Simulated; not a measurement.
**Compressing BeCo: a fit and a missing row**

BeCo, Pm-3m, a = 2.593 Å. The structure is a COD entry; whether it is the stable form wasn't checked. The program: PBE, PAW, 420 eV, Γ-centred 16×16×16 mesh on 2 atoms, Gaussian smearing 0.10 eV; collinear spin, largest moment 0.4 μB. Symmetry fixes shape and atoms, so the cell is only scaled; pressure is positive in compression.

| V (Å³/atom) | P (GPa) |
| --- | --- |
| 7.669 | ? |
| 7.931 | 22.78 |
| 8.192 | 13.99 |
| 8.454 | 6.47 |
| 8.715 | 0.02 |
| 8.977 | -5.50 |
| 9.238 | -10.24 |
| 9.587 | -15.50 |

**Question.** Take V0 = 8.715 Å³/atom, count pressures from its P0 = 0.02 GPa, fit the third-order Birch–Murnaghan form to the other rows, and predict the missing pressure.

**Answer.** With the Eulerian strain f = ½[(V0/V)^(2/3) − 1] and y = (P − P0)/[3f(1 + 2f)^(5/2)], the form is the line y = B0 + 1.5 B0 (B0′ − 4) f. Rows (f, y): 0.03243, 199.9; 0.02106, 199.4; 0.01024, 199.6; -0.00978, 197.7; -0.01905, 197.8; -0.03080, 196.9. Means f = 0.0006833, y = 198.55; Σ(Δf)² = 0.003004, ΣΔfΔy = 0.1459; the slope is their ratio. y = 198.5 + 48.55 f GPa, so B0 = 198.5 GPa and B0′ = 4 + 2 × (48.55)/(3 × 198.5) = 4.16. At V = 7.669, f = 0.04449, y = 200.66 and P = 33.16 GPa. The run gave 33.07 GPa, so the fit is 0.09 GPa too high, a small miss on the scale of the series. Note that the largest moment runs from 0.32 to 0.49 μB along the series.

The largest moment runs from 0.32 to 0.49 μB along the series, so B0 and B0′ hold the change of the moment too.

Wall time of the runs with 2 atoms in the input, where recorded: PBE single point (6 runs), 6.7 to 7.3 s each on one thread of Arm Neoverse V2; PBE cell relaxation, 33 s on one thread of Arm Neoverse V1. Launch command: `dft run input.yaml --threads 1 --pin off --max-ram 2560MiB --backend cpu --events-out ev --progress --plain --runs-dir out`. The times give a sense of scale, and aren't a controlled comparison. The hosts were shared, and the program was a development build.
